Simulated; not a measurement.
# Magnetic states of Mn₃ZnN

```
CELL_PARAMETERS angstrom
7.80400 0.00000 0.00000
0.00000 3.90200 0.00000
0.00000 0.00000 3.90200
ATOMIC_POSITIONS crystal
Mn 0.00000 0.50000 0.50000
Mn 0.25000 0.00000 0.50000
Mn 0.25000 0.50000 0.00000
Zn 0.00000 0.00000 0.00000
N 0.25000 0.50000 0.50000
Mn 0.50000 0.50000 0.50000
Mn 0.75000 0.00000 0.50000
Mn 0.75000 0.50000 0.00000
Zn 0.50000 0.00000 0.00000
N 0.75000 0.50000 0.50000
```

Computed with plane-wave PAW DFT: r2SCAN, 500 eV cutoff, 4×7×7 Γ-centred mesh, fermi-dirac occupations of width 0.050 eV. The atoms are fixed and numbered as listed; spin is collinear, without spin-orbit coupling.

The cycle has several fixed points for this cell. Moments (μB):

| state | Mn1 | Mn2 | Mn3 | Mn6 | Mn7 | Mn8 | other atoms together | size of the net moment a cell |
| --- | --- | --- | --- | --- | --- | --- | --- | --- |
| A | 3.02 | 3.02 | 3.02 | 3.02 | 3.02 | 3.02 | -0.42 | 20.16 |
| B | 2.84 | 3.02 | 3.02 | -2.84 | -3.02 | -3.02 | 0.00 | 0.00 |
| C | 2.97 | 3.01 | -3.01 | -2.97 | 3.01 | -3.01 | 0.00 | 0.00 |
| D | 0.00 | 0.00 | 0.00 | 0.00 | 0.00 | 0.00 | 0.00 | 0.00 |
| E | 2.74 | 3.01 | -3.01 | -2.74 | -3.01 | 3.01 | 0.00 | 0.00 |
| F | -2.89 | -2.76 | 3.10 | -2.89 | 3.12 | 2.97 | 0.04 | 0.93 |

Site moments are taken in small spheres that don't touch (radius about 0.4 of the atom's shortest bond), so those of the magnetic atoms read low, and they needn't add up to the net moment. State D was run without spin polarisation.

Problem. What is the order in energy at zero smearing?

Solution. State A (parallel moments) comes first by a margin too small to trust; C (antiparallel, compensated) lies 5.1 meV above it, B (antiparallel, compensated) lies 5.4 meV above it, F (antiparallel, not compensated) lies 16.5 meV above it, E (antiparallel, compensated) lies 21 meV above it, D (without moments) lies 656 meV above it, all counted an atom of the cell. The two lowest differ by only 8.6 meV for each atom with a column above, which mesh or functional could overturn.

Problem. Which states have a gap on the mesh, and what pressure does each exert on this cell?

Solution. A: no gap, 6.5 GPa; B: no gap, 5.4 GPa; C: no gap, 6.7 GPa; D: no gap, -27.5 GPa; E: no gap, 4.9 GPa; F: no gap, 5.7 GPa (positive in compression). Moments take up room: without them the pressure is lower, so that state wants a smaller cell.

Problem. How much does the cell gain by forming moments?

Solution. 656 meV an atom of the cell, or 1093 meV for each Mn atom, against state D, which has none. In a metal like this the level decides whether moments form at all, so this is no ordering energy.

Of 5 runs begun from atoms with typed moments, each in a different pattern, 1 ended in state A: one start isn't enough to call a state the ground state.

The cell is that of a Crystallography Open Database entry, unchanged but doubled along one cell vector so that moments can oppose.

Caveats: only orders that fit this cell and collinear spins were tried, so the true order may need a larger cell or canted moments; atoms and cell are not relaxed, and each state would relax in its own way; r2SCAN overestimates the moments and magnetic energies of itinerant metals, and can make a paramagnetic metal magnetic; the k mesh is coarse, so differences of a few meV are uncertain where a state is a metal; at this level the entry's cell stands at +7 GPa (positive in compression); one start a pattern, so a lower state of the same pattern may exist; the nearest magnetic atoms form triangles, which frustrates antiparallel coupling, so the true order may be non-collinear or need another cell.
